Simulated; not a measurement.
## A run on CoSn₂ that went wrong

Intended: CoSn₂, PBE, plane waves and PAW. The input:

```yaml
crystal:
  lattice:
    - [-6.0140557885, 6.0140557885, 5.156119786]
    - [6.0140557885, -6.0140557885, 5.156119786]
    - [6.0140557885, 6.0140557885, -5.156119786]
  atoms:
    - { symbol: Co, position: [0.25, 0.25, 0.0] }
    - { symbol: Co, position: [0.75, 0.75, 0.0] }
    - { symbol: Sn, position: [0.658, 0.158, 0.816] }
    - { symbol: Sn, position: [0.158, 0.342, 0.5] }
    - { symbol: Sn, position: [0.342, 0.842, 0.184] }
    - { symbol: Sn, position: [0.842, 0.658, 0.5] }
basis:
  ecutwfc: 420
kpoints:
  mp_grid: { grid: [4, 4, 4] }
hamiltonian:
  xc: pbe
scf:
  occupations: { method: gaussian, width: 0.1 }
  max_iter: 73
output:
  forces: true
  stress: true
  eigenvalues: true
```

Command:

```bash
dft run input.yaml --threads 1 --pin off --max-ram 2560MiB --backend cpu --events-out ev --progress --plain --runs-dir out
```

From the log (HF is the Harris–Foulkes energy, dr2 the density residual in eV):

```text
Pseudopotential: Co, paw, valence charge 17, recommended cutoff 420 eV (normal)
Pseudopotential: Sn, paw, valence charge 14, recommended cutoff 420 eV (normal)
Crystal: 6 atoms, lattice volume = 745.964 Å³
Basis set: ecut = 420 eV, 14617 PW (Γ), exchange–correlation on 144×144×144 points (8 copies of the dense FFT grid, shifted against one another)
Bands: 54, of which v1, the nominal top of the filled ones, is band 45 counted from 1 (44 counted from 0)
Symmetry: 16 space group operations
Space group: I4/mcm (ITA 140), of the structure as read, at distance tolerance 9.1e-5 Å
k-points: 13 of 64
Initial density: superposition of atomic densities, corrected by the library's trained network
SCF iter   1: HF=-34326.684060 eV  Δρ=9.22e-2  dr2=9.78e1
SCF iter   2: HF=-34456.292975 eV  Δρ=3.99e-1  dr2=1.55e3  recentre
SCF iter   3: HF=-34330.893838 eV  Δρ=3.36e-1  dr2=1.13e3
automatic band count: the SCF goes on with 63 bands, as 54 were too few: the levels above may hold too much charge
SCF iter   4: HF=-34328.270927 eV  Δρ=1.02e-1  dr2=1.11e2
   ...
SCF iter  20: HF=-34324.651221 eV  Δρ=3.36e-5  dr2=1.05e-5
SCF iter  21: HF=-34324.651221 eV  Δρ=6.82e-6  dr2=4.88e-7
SCF iter  22: F=-34324.651221 eV  HF=-34324.651221 eV  Δρ=3.48e-6  dr2=8.84e-8
SCF 1 converged in 22 iterations: F = -34324.651221 eV  dr2 = 8.84e-8
SCF converged after 22 iterations
Free energy (F): -34324.651221 eV
E sigma→0 (E₀):  -34324.458675 eV
Entropy (-TS):   -0.385093 eV (-64.182 meV/atom)
Fermi energy:    -1.079422 eV
--- Forces (eV/Å), atoms counted from 1 ---
  atom   1  Co    -0.00000000    -0.00000000     0.00000000
  atom   2  Co     0.00000000    -0.00000000     0.00000000
  atom   3  Sn    -0.02229210    -0.02229210     0.00000000
  atom   4  Sn     0.02229210    -0.02229210     0.00000000
  atom   5  Sn     0.02229210     0.02229210     0.00000000
  atom   6  Sn    -0.02229210     0.02229210     0.00000000
--- Stress (GPa, compression-positive) ---
       -1.736847       0.000000       0.000000
        0.000000      -1.736847       0.000000
        0.000000       0.000000      -1.476541
  P = ⅓ Tr σ = -1.6501 GPa (-16.501 kbar)
```

**Question.** Which fault does the input hold?
A. A Hubbard U on a shell that the atom lacks
B. Fixed occupations on a metal
C. No spin polarisation on a magnet
D. Lattice vectors in bohr read as angstrom
E. A relaxation cut at too few steps

**Answer.** D. Every length is 1.89 times too long, so the atoms are nearly free. The cure is the vectors in angstrom.

Mended input, as a difference (which also takes the mesh and iteration limit of the reference run):

```diff
 crystal:
   lattice:
-    - [-6.0140557885, 6.0140557885, 5.156119786]
-    - [6.0140557885, -6.0140557885, 5.156119786]
-    - [6.0140557885, 6.0140557885, -5.156119786]
+    - [-3.1825, 3.1825, 2.7285]
+    - [3.1825, -3.1825, 2.7285]
+    - [3.1825, 3.1825, -2.7285]
 kpoints:
-  mp_grid: { grid: [4, 4, 4] }
+  mp_grid: { grid: [8, 8, 8] }
 scf:
-  max_iter: 73
```

The mended run converges, with no gap, a largest force of 0.855 eV/Å. The faulty run's energy lay 4.14 eV per atom higher.

The mended run took 12 s on 1 thread of Intel(R) Xeon(R) 6975P-C (Granite Rapids) (shared host), peak memory 0.56 GiB.